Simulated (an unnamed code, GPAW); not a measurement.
This is a calculation of YN for the unnamed code.

The input input.yaml:

```yaml
crystal:
  lattice:
    - [0.0, 2.4385, 2.4385]
    - [2.4385, 0.0, 2.4385]
    - [2.4385, 2.4385, 0.0]
  atoms:
    - { symbol: "Y", position: [0.0, 0.0, 0.0] }
    - { symbol: "N", position: [0.5, 0.5, 0.5] }
kpoints:
  mp_grid: { grid: [9, 9, 9] }
scf:
  occupations: { method: gaussian, width: 0.1 }
hamiltonian:
  xc: pbe
  pseudopotentials: { kind: all_electron, lapw: { basis_error: 0.001 } }
output:
  forces: true
  stress: true
  eigenvalues: true
```

Potentials or basis: all-electron LAPW, scalar-relativistic.

Launch:

```sh
$ dft run input.yaml --threads 1 --pin off --max-ram 3072MiB --backend cpu --events-out ev --progress --plain --runs-dir out
```

Question: Set up the same calculation for GPAW 26.7.0 (ASE script). Potentials or basis there: GPAW PAW data sets (gpaw-data 1.2.1), cutoff 800 eV.

Answer: As run (cutoffs and basis follow the program's own potentials, and thresholds, step limits or extra output files can differ):

Contents of run.py:

```python
from ase.dft.bandgap import bandgap
from ase.io import read, write
from ase.units import GPa
from gpaw import GPAW, PW

atoms = read('YN.xyz')

calc = GPAW(mode=PW(800),
            xc='PBE',
            kpts={'size': (9, 9, 9), 'gamma': True},
            occupations={'name': 'methfessel-paxton', 'order': 0, 'width': 0.1},
            nbands=18,
            convergence={'density': 1e-05, 'energy': 1e-05},
            maxiter=150,
            txt='gpaw.txt')
atoms.calc = calc
energy = atoms.get_potential_energy()
forces = atoms.get_forces()
stress = atoms.get_stress()
calc.write('gs.gpw')
write('result.traj', atoms)
print(f'Energy: {energy:.6f} eV')
print('Forces (eV/A):')
print(forces.round(4))
print('Stress (GPa):', (stress / GPa).round(3))
print('Fermi level:', round(calc.get_fermi_level(), 4), 'eV')
print(f'Gap: {bandgap(calc)[0]:.4f} eV, direct: {bandgap(calc, direct=True)[0]:.4f} eV')
```

File YN.xyz:

```xyz
2
Lattice="0.0000000000 2.4385000000 2.4385000000 2.4385000000 0.0000000000 2.4385000000 2.4385000000 2.4385000000 0.0000000000" Properties=species:S:1:pos:R:3 pbc="T T T"
Y      0.0000000000      0.0000000000      0.0000000000
N      2.4385000000      2.4385000000      2.4385000000
```

Potentials or basis: GPAW PAW data sets (gpaw-data 1.2.1), pw.

Command:

```bash
$ OMP_NUM_THREADS=1 python run.py
```

Both were run:

|  | unnamed code | GPAW |
| --- | --- | --- |
| Pressure | 3.0 GPa | 1.7 GPa |

Where the unnamed code's input types no cutoff or centring, it takes its own default and a Γ-centred mesh.

Pressure is positive in compression.

Wall-clock times with 2 atoms in the input: PBE single point in the unnamed code, 5 s on one thread of Arm Neoverse V2. The hosts were shared, and the unnamed code was a development build.
